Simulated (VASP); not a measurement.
A calculation with VASP 6.6.1 of SrCd (ASE script, structure from a P1 CIF):

The input run.py:

```python
from ase.calculators.vasp import Vasp
from ase.dft.bandgap import bandgap
from ase.io import read

atoms = read('SrCd.cif')
calc = Vasp(
    directory='calc',
    xc='pbesol',
    pp='PBE',
    setups={'base': 'minimal', 'Cd': '_GW', 'Sr': '_sv_GW'},
    prec='Accurate',
    encut=550,
    ediff=1e-06,
    ismear=0,
    sigma=0.1,
    lreal=False,
    lasph=True,
    nelm=100,
    algo='Normal',
    isif=2,
    lwave=False,
    lcharg=True,
    lelf=True,
    lvhar=True,
    kpts=[7, 7, 7],
    gamma=True,
    nbands=18,
)
atoms.calc = calc

print('energy (eV):', atoms.get_potential_energy())
print('free energy (eV):', atoms.get_potential_energy(force_consistent=True))
print('forces (eV/A):')
print(atoms.get_forces())
print('stress (eV/A^3, Voigt):', atoms.get_stress())
print('Fermi level (eV):', calc.get_fermi_level())
gap, top, bottom = bandgap(calc)
print('band gap (eV):', gap, 'from (spin, k, band)', top, 'to', bottom)
```

Contents of SrCd.cif:

```cif
data_SrCd
_cell_length_a 4.00300000
_cell_length_b 4.00300000
_cell_length_c 4.00300000
_cell_angle_alpha 90.00000000
_cell_angle_beta 90.00000000
_cell_angle_gamma 90.00000000
_space_group_name_H-M_alt 'P1'
_space_group_name_Hall 'P 1'
_space_group_IT_number 1
loop_
_space_group_symop_operation_xyz
'x,y,z'
loop_
_atom_site_label
_atom_site_type_symbol
_atom_site_symmetry_multiplicity
_atom_site_Wyckoff_symbol
_atom_site_fract_x
_atom_site_fract_y
_atom_site_fract_z
_atom_site_occupancy
Cd1 Cd 1 a 0.0000000000 0.0000000000 0.0000000000 1
Sr1 Sr 1 a 0.5000000000 0.5000000000 0.5000000000 1
```

Potentials or basis: VASP PAW PBE potentials, release 64 (Cd_GW, Sr_sv_GW).

Run with:

```bash
$ python run.py
```

**Question.** Write the same calculation in another form: native input, structure from a POSCAR.

**Answer.** As run:

Contents of INCAR:

```
SYSTEM = SrCd
  ALGO = Fast
  EDIFF = 1E-6
  ENCUT = 550
  GGA = PS
  ISIF = 2
  ISMEAR = 0
  LASPH = .True.
  LCHARG = .False.
  LREAL = .False.
  LWAVE = .False.
  NELM = 100
  PREC = Accurate
  SIGMA = 0.1
```

Contents of KPOINTS:

```
k-points
0
Gamma
  7 7 7
  0 0 0
```

File POSCAR:

```
SrCd
4.003
    1.000000000000      0.000000000000      0.000000000000
    0.000000000000      1.000000000000      0.000000000000
    0.000000000000      0.000000000000      1.000000000000
Cd Sr
1 1
Direct
    0.0000000000      0.0000000000      0.0000000000
    0.5000000000      0.5000000000      0.5000000000
```

Potentials or basis: VASP PAW PBE potentials, release 64 (Cd_GW, Sr_sv_GW).

Command:

```console
$ cat potpaw_PBE.64/Cd_GW/POTCAR potpaw_PBE.64/Sr_sv_GW/POTCAR > POTCAR
$ mpirun -np 1 vasp_std > vasp.out
```

Both were run:

|  | ASE script, structure from a P1 CIF | native input, structure from a POSCAR |
| --- | --- | --- |
| Pressure | -0.3 GPa | -0.3 GPa |
| Band gap on the k mesh | none (metal or under the smearing width) | none (metal or under the smearing width) |

Keys that steer only the numerical path or the files written may differ.

Caveat: the PAW data sets were made with another functional, which shifts forces and pressure a little.

Of two timed runs behind this (PBEsol single point; inputs of 2 atoms), the shorter took 34 s of wall time and the longer 41 s, on one MPI rank of Intel Xeon Platinum 8375C (Ice Lake). The hosts were shared with other jobs.
